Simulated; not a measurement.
## A run on Li2Cr2H4O9

```yaml
crystal:
  lattice:
    - [3.80709, -3.922784, 0.0]
    - [3.80709, 3.922784, 0.0]
    - [-1.436487, 0.0, 12.893249]
  atoms:
    - { symbol: Li, position: [0.5, 0.0, 0.5] }
    - { symbol: Li, position: [0.0, 0.5, 0.0] }
    - { symbol: Li, position: [0.77719, 0.22281, 0.75] }
    - { symbol: Li, position: [0.22281, 0.77719, 0.25] }
    - { symbol: Cr, position: [0.260913, 0.988957, 0.859892] }
    - { symbol: Cr, position: [0.988957, 0.260913, 0.359892] }
    - { symbol: Cr, position: [0.739087, 0.011043, 0.140108] }
    - { symbol: Cr, position: [0.011043, 0.739087, 0.640108] }
    - { symbol: H, position: [0.580794, 0.421355, 0.599028] }
    - { symbol: H, position: [0.421355, 0.580794, 0.099028] }
    - { symbol: H, position: [0.419206, 0.578645, 0.400972] }
    - { symbol: H, position: [0.578645, 0.419206, 0.900972] }
    - { symbol: H, position: [0.366132, 0.298918, 0.650464] }
    - { symbol: H, position: [0.298918, 0.366132, 0.150464] }
    - { symbol: H, position: [0.633868, 0.701082, 0.349536] }
    - { symbol: H, position: [0.701082, 0.633868, 0.849536] }
    - { symbol: O, position: [0.034545, 0.965455, 0.75] }
    - { symbol: O, position: [0.965455, 0.034545, 0.25] }
    - { symbol: O, position: [0.53322, 0.941883, 0.819016] }
    - { symbol: O, position: [0.941883, 0.53322, 0.319016] }
    - { symbol: O, position: [0.46678, 0.058117, 0.180984] }
    - { symbol: O, position: [0.058117, 0.46678, 0.680984] }
    - { symbol: O, position: [0.253852, 0.265962, 0.916575] }
    - { symbol: O, position: [0.265962, 0.253852, 0.416575] }
    - { symbol: O, position: [0.746148, 0.734038, 0.083425] }
    - { symbol: O, position: [0.734038, 0.746148, 0.583425] }
    - { symbol: O, position: [0.214073, 0.808107, 0.561198] }
    - { symbol: O, position: [0.808107, 0.214073, 0.061198] }
    - { symbol: O, position: [0.785927, 0.191893, 0.438802] }
    - { symbol: O, position: [0.191893, 0.785927, 0.938802] }
    - { symbol: O, position: [0.532447, 0.26878, 0.629592] }
    - { symbol: O, position: [0.26878, 0.532447, 0.129592] }
    - { symbol: O, position: [0.467553, 0.73122, 0.370408] }
    - { symbol: O, position: [0.73122, 0.467553, 0.870408] }
kpoints:
  mp_grid: { grid: [4, 4, 2] }
scf:
  occupations: { method: fermi_dirac, width: 0.02 }
  max_iter: 60
hamiltonian:
  xc: pbe
  pseudopotentials: { kind: paw }
output:
  forces: true
  stress: true
  populations: true
  efg:
    quadrupole_moments_barn: { Li: -0.0401, Cr: -0.15, H: 0.00285783, O: -0.02558 }
    contact_densities: true
accuracy: 2.5
```

```sh
dft run input.yaml --threads 1 --pin off --max-ram 3072MiB --backend cpu --events-out ev --progress --plain --runs-dir out
```

(1) What happens when this input is run?

## Answers

(1) The program refused the input. The input holds a value of the wrong type. The program says:

```
Error: YAML parse error: error: line 56 column 1: unknown variant `2.5`, expected one of low, medium, high
  --> <input>:56:1
   |
54 |     quadrupole_moments_barn: { Li: -0.0401, Cr: -0.15, H: 0.00285…
55 |     contact_densities: true
56 | accuracy: 2.5
   | ^ unknown variant `2.5`, expected one of low, medium, high
```

Against a sound input the change was `accuracy`: not typed → 2.5; `scf.max_iter`: not typed → 60.

With the sound settings the run converges and gives V_zz (10²¹ V/m²) Li1 -0.073 (η 0.56), Li3 0.090 (η 0.18), Cr 4.24 (η 0.27), H9 3.47 (η 0.11), H13 3.62 (η 0.11), O17 6.22 (η 0.65), among others; a site carries the number of its first atom in the input. The largest force is 0.7 eV/Å, so the atoms aren't at the calculated equilibrium and relaxing them would move these values. With these PAW files V_zz is typically within 2 to 3 % of all-electron values, but misses above 10 % occur on Li. The lattice is static: at room temperature water may turn and average the couplings of its hydrogen.
